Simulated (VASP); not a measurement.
A run of VASP 6.6.1:

File INCAR:

```
SYSTEM = CaSnO3
ALGO = Normal ; EDIFF = 1E-7
ENCUT = 520 ; GGA = PE
ISIF = 2 ; ISMEAR = -1
LASPH = .True. ; LCHARG = .False.
LREAL = .False. ; LWAVE = .False.
NBANDS = 53 ; NELM = 100
PREC = Accurate ; SIGMA = 0.05
```

File KPOINTS:

```
k-points
0
Gamma
  6 6 6
  0 0 0
```

POSCAR

```
CaSnO3
1.0
    2.7435189152      1.5839713842      5.0955018022
   -2.7435189152      1.5839713842      5.0955018022
    0.0000000000     -3.1679427684      5.0955018022
Sn Ca O
2 2 6
Direct
    0.8447000000      0.8447000000      0.8447000000
    0.1553000000      0.1553000000      0.1553000000
    0.6330000000      0.6330000000      0.6330000000
    0.3670000000      0.3670000000      0.3670000000
    0.0400000000      0.8000000000      0.4470000000
    0.8000000000      0.4470000000      0.0400000000
    0.4470000000      0.0400000000      0.8000000000
    0.9600000000      0.2000000000      0.5530000000
    0.2000000000      0.5530000000      0.9600000000
    0.5530000000      0.9600000000      0.2000000000
```

Potentials or basis: VASP PAW PBE potentials, release 64 (Sn_d, Ca_sv, O).

The run is started by

```bash
$ cat potpaw_PBE.64/Sn_d/POTCAR potpaw_PBE.64/Ca_sv/POTCAR potpaw_PBE.64/O/POTCAR > POTCAR
$ mpirun -np 1 vasp_std > vasp.out
```

Hardware: 1 thread of Intel(R) Xeon(R) Platinum 8488C (Sapphire Rapids) (shared host).

Estimate the wall time of this run.

Wall time 5.1 min on 1 thread of Intel(R) Xeon(R) Platinum 8488C (Sapphire Rapids), on a shared host, peak memory 0.46 GiB. Counts: scf iterations 15, k points 40.
